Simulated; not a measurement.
Working through an SCF with error handling of AgCl, space group Pm-3m

Computed with the DFT code, driven from Python.

`agcl.cif`
```cif
data_AgCl
_cell_length_a 3.433973
_cell_length_b 3.433973
_cell_length_c 3.433973
_cell_angle_alpha 90.00000
_cell_angle_beta 90.00000
_cell_angle_gamma 90.00000
_symmetry_space_group_name_H-M 'P 1'
_symmetry_Int_Tables_number 1
loop_
_symmetry_equiv_pos_as_xyz
'x, y, z'
loop_
_atom_site_label
_atom_site_type_symbol
_atom_site_fract_x
_atom_site_fract_y
_atom_site_fract_z
Ag1 Ag    0.000000    0.000000    0.000000
Cl2 Cl    0.500000    0.500000    0.500000
```

Typed at the interpreter:
```pycon
>>> import dft as az
>>> from ase.io import read
>>> params = {
...     'xc': 'r2scan',
...     'ecut': 650,
...     'kgrid': (6, 6, 6),
...     'smearing': 'fixed',
...     'scf_tol': 1e-08,
... }
>>> atoms = read('agcl.cif')
>>> xtal = az.Crystal.from_ase(atoms)
>>> xtal.resolved().tree()['lattice']
((3.433973, 0.0, 0.0), (0.0, 3.433973, 0.0), (0.0, 0.0, 3.433973))
>>> calculation = (
...     xtal.calculation()
...     .functional(params['xc'])
...     .basis(params['ecut'])
...     .kpoints(*params['kgrid'])
...     .occupations(params['smearing'])
...     .scf(tolerance=params['scf_tol'])
... )
>>> token = az.CancelToken()
>>> def watch(event):
...     if event['event'] == 'scf_iter':
...         row = event['data']
...         print(f'iteration {row["iter"]:2d}  Harris-Foulkes {row["harris_foulkes_ev"]:.5f} eV  residual {row["dr2_ev"]:.2e} eV')
...         if row['dr2_ev'] < 1e-3:
...             token.cancel()
...
>>> try:
...     calculation.session().plan().execute(on_event=watch, cancel=token)
...     print('finished before the stop was seen')
... except az.CancelledError:
...     print('stopped by the token')
...
iteration  1  Harris-Foulkes -8688.49606 eV  residual 2.91e-02 eV
iteration  2  Harris-Foulkes -8688.49493 eV  residual 4.71e-03 eV
iteration  3  Harris-Foulkes -8688.49432 eV  residual 9.95e-04 eV
stopped by the token
```

Reading the output:
- Absolute energies stand on the zero of these potentials, so only differences at equal settings mean something. A total without «per atom» is that of the cell as typed.
- This cell is a computed structure, which may not be the phase found in nature.
- Timing: 3.2 s on 1 thread of Intel(R) Xeon(R) Platinum 8259CL CPU @ 2.50GHz (Skylake/Cascade Lake), with other jobs on the host, peak memory 0.5 GiB.

(Lines on the test bed's own set-up are left out of the output.)
